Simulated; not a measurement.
# Zr₃N₄: Zr-91 NMR of the central transition

Cell: a computed structure from the Materials Project (it need not be an observed phase), taken as it stands.

Space group Fd-3m:1 (No. 227); a = 9.1428 Å.

| site | Wyckoff | site symmetry | x | y | z |
| --- | --- | --- | --- | --- | --- |
| Zr1 | 16d | .-3m | 0.3750 | 0.3750 | 0.6250 |
| Zr3 | 8a | -43m | 0.7500 | 0.7500 | 0.2500 |
| N | 32e | .3m | 0.6329 | 0.6329 | 0.8671 |

One atom of each set is listed; the run and its k-mesh use a cell of 14 atoms with edges of 6.46, 6.46, 6.46 Å.

All values are calculated (DFT, PBE, plane waves and PAW (field gradients read without the response of the frozen cores, which leaves them typically 4 to 6 % off), scalar-relativistic, 420 eV cutoff, Γ-centred 5×5×5 k-points, Fermi–Dirac smearing 0.02 eV), not measured.

Zr-91 has I = 5/2 and Q = -176.0 mb (Pyykkö 2018); at 35.2 T its Larmor frequency is ν₀ = 139.9 MHz. Only the quadrupole interaction is simulated: positions count from each site's isotropic chemical shift, and J coupling is left out, as are shift anisotropy and dipolar coupling, which fast spinning averages.

Q: What does the Zr-91 spectrum (fast magic-angle spinning) show for each site?

A: 

```tsv
site	first shell	C_Q (MHz)	η	P_Q (MHz)	δ_QIS (ppm)	breadth (kHz)
Zr1	6 N at 2.22 Å	13.8	0.00	13.8	-58.1	17.4
Zr3	4 N at 2.10 Å	0	–	0	0	0
```

δ_QIS = −(ν_Q²/30ν₀²)[I(I+1) − 3/4](1 + η²/3) × 10⁶ ppm with ν_Q = 3|C_Q|/[2I(2I−1)]; it falls as 1/B₀² in ppm, and the breadth as 1/B₀ in kHz.

The broadest static pattern spans 42 kHz. The table holds for spinning faster than that; slower spinning leaves sidebands.

An axis of threefold or higher order runs through Zr1, so V_zz lies along it and η is zero. Zr3 sits on a cubic site, where every gradient vanishes.

Without spin–orbit coupling (the program notes it for Zr) the gradients can shift by some per cent, and by up to a factor of two, as the program warns.

Cost: the run behind this (14 atoms in its input) took 6 s (wall time) on one thread of AMD EPYC 9R14 (Zen 4), with a peak memory of 0.53 GiB. Command: `dft run input.yaml --threads 1 --pin off --max-ram 3072MiB --backend cpu --events-out ev --progress --plain --runs-dir out`. The host was shared, and the program was a development build.
